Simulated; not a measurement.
**InP$_{3}$ (R-3m), random displacements**

Theory: DFT PBEsol, scalar-relativistic, plane waves, PAW. The runs took a 420 eV cutoff, a Γ-centred 6×6×6 mesh and Gaussian smearing (0.15 eV). No spin polarisation. Energies are free energies at this smearing, counted from the undisturbed cell; pressure is positive in compression.

Zero of the scan (relaxed at this level; it needn't be the usual structure):

```
In P
1.0
     3.71499    2.14485    3.27938
    -3.71499    2.14485    3.27938
     0.00000   -4.28970    3.27938
In P
2 6
Direct
  0.27328 0.27328 0.27328
  0.72672 0.72672 0.72672
  0.79471 0.24119 0.79471
  0.79471 0.79471 0.24119
  0.24119 0.79471 0.79471
  0.20529 0.75881 0.20529
  0.75881 0.20529 0.20529
  0.20529 0.20529 0.75881
```

The atoms are displaced (Å, in the unstrained cell):

| atom | ux | uy | uz |
| --- | --- | --- | --- |
| In1 | -0.003 | -0.007 | 0.015 |
| In2 | -0.029 | -0.016 | -0.025 |
| P3 | 0.063 | -0.010 | 0.014 |
| P4 | -0.012 | -0.003 | -0.037 |
| P5 | -0.025 | 0.009 | 0.012 |
| P6 | -0.035 | 0.044 | 0.008 |
| P7 | 0.000 | -0.020 | 0.002 |
| P8 | 0.040 | 0.002 | 0.011 |

Strain (Voigt, engineering shear): (0.0095, -0.0022, 0.0116, -0.0094, -0.0147, 0.0076).

(1) What are the energy change, the stress and the forces?

Results:

(1) ΔE = 9.3 meV/atom; stress (xx, yy, zz, yz, xz, xy; compression positive) (-1.11, -0.24, -1.54, -0.05, 0.95, -0.40) GPa.
```csv
atom,Fx (eV/Å),Fy,Fz
In1,-0.20,0.10,0.03
In2,0.32,0.07,-0.04
P3,-0.47,0.03,0.14
P4,0.05,0.00,0.42
P5,0.17,-0.07,-0.23
P6,0.13,-0.50,-0.25
P7,0.28,0.16,-0.23
P8,-0.29,0.20,0.17
```

Cost: 1 run of about 0.95 core-minutes, on Arm Neoverse V2 (shared hosts).